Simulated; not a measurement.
Field gradients against strain in TlBiS2

```xyz
4
Lattice="2.0520 1.1848 7.2907 -2.0520 1.1848 7.2907 0.0000 -2.3695 7.2907" Properties=species:S:1:pos:R:3 pbc="T T T"
Tl    0.0000    0.0000   10.9360
Bi    0.0000    0.0000    0.0000
S     0.0000    0.0000    5.7392
S     0.0000    0.0000   16.1328
```

Atom numbers follow the list: Tl1, Bi2, S3, S4.

The structure is an experimental refinement, used without relaxation.

All numbers below come from DFT, PBEsol, all-electron PAW with datasets made for the crystal, scalar-relativistic.

Numerical set-up: a Γ-centred 8×8×8 k mesh, Fermi–Dirac smearing of 0.03 eV, cutoff 260 eV (chosen by the program for this cell), no spin polarisation.

The strain is applied along the Cartesian axes of the cell as listed (the other components stay zero). Fractional coordinates are held (clamped ions).

The columns are Cartesian components of the electric field gradient at the nuclei, in 10²¹ V/m².

No spin–orbit coupling: at heavy atoms the gradients can be off by tens of per cent for that reason.

Only quantities that a quadratic follows smoothly over the whole series are listed; rougher ones are left out.

```
    εzz  Vzz at Tl1  Vzz at S3
-0.0200       -6.98      -0.93
-0.0100       -7.22      -0.74
 0.0000       -7.45      -0.53
 0.0200       -7.89      -0.11
```

Question: Fit the series and give the gradient–strain slopes.

Answer: Least-squares fits y = p0 + p1 x + p2 x² to the rows give Vzz at Tl1: p1 = -22.7, p2 = 39; Vzz at S3: p1 = 20.6, p2 = 32. The slopes p1 are in 10²¹ V/m² per unit strain, for clamped ions.

Question: One run, at εzz = 0.0100, is withheld. Predict its row.

Answer: The fits give -7.67, -0.32; the run gave -7.68, -0.32.

Time and hardware: 5 timed runs behind this (inputs of 4 atoms) needed 11 to 37 s of wall time each (median 11 s), on one thread of Arm Neoverse V2 or Intel Xeon 6975P-C (Granite Rapids). Launch command: `dft run input.yaml --threads 1 --pin off --max-ram 4096MiB --backend cpu --events-out ev --progress --plain --runs-dir out`. The hosts were shared, and the program was a development build.
